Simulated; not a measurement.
CaC$_{2}$ (R-3m), symmetry broken, then relaxed

Theory: DFT r2SCAN, scalar-relativistic, plane waves, PAW. Settings: plane waves to 500 eV, k-mesh 6×6×6 (Γ-centred), Gaussian smearing 0.05 eV. No spin polarisation. Energies are free energies at this smearing, counted from the undisturbed cell; pressure is positive in compression.

The undisturbed cell (relaxed at this level; it needn't be the usual structure):

```
Ca C
1.0
     1.93074    1.11471    3.92728
    -1.93074    1.11471    3.92728
     0.00000   -2.22943    3.92728
Ca C
1 2
Direct
  0.00000 0.00000 0.00000
  0.55286 0.55286 0.55286
  0.44714 0.44714 0.44714
```

The atoms are displaced (Å, in the unstrained cell):

```csv
atom,ux,uy,uz
Ca1,0.009,0.016,-0.007
C2,-0.019,-0.032,0.014
C3,0.009,0.016,-0.007
```

The atoms are then relaxed in that fixed cell.

Does the relaxation return to the undisturbed structure?

Yes (up to a choice of domain or origin): same space group and volume, and an energy 0.0 meV/atom from it. The disturbance itself cost 8.2 meV/atom. The final space group reads R-3m (tolerance 0.05 Å) and the volume changes by 0.00 %.

Final structure:

```
CELL_PARAMETERS angstrom
1.93074 1.11471 3.92728
-1.93074 1.11471 3.92728
0.00000 -2.22943 3.92728
ATOMIC_POSITIONS crystal
Ca 0.00000 0.00000 0.00000
C 0.55284 0.55286 0.55288
C 0.44716 0.44714 0.44712
```

The relaxation, step by step (energy from the first step):

```
step  ΔE (meV/atom) largest force component (eV/Å) pressure (GPa)
   1            0.0                           1.806             n/a
   2           -8.0                           0.290             n/a
   3           -8.2                           0.013             n/a
   4           -8.2                           0.013             n/a
   5           -8.2                           0.001             n/a
```

Cost: 3 runs of about 2.3 core-minutes in all, on Arm Neoverse V1 (shared hosts).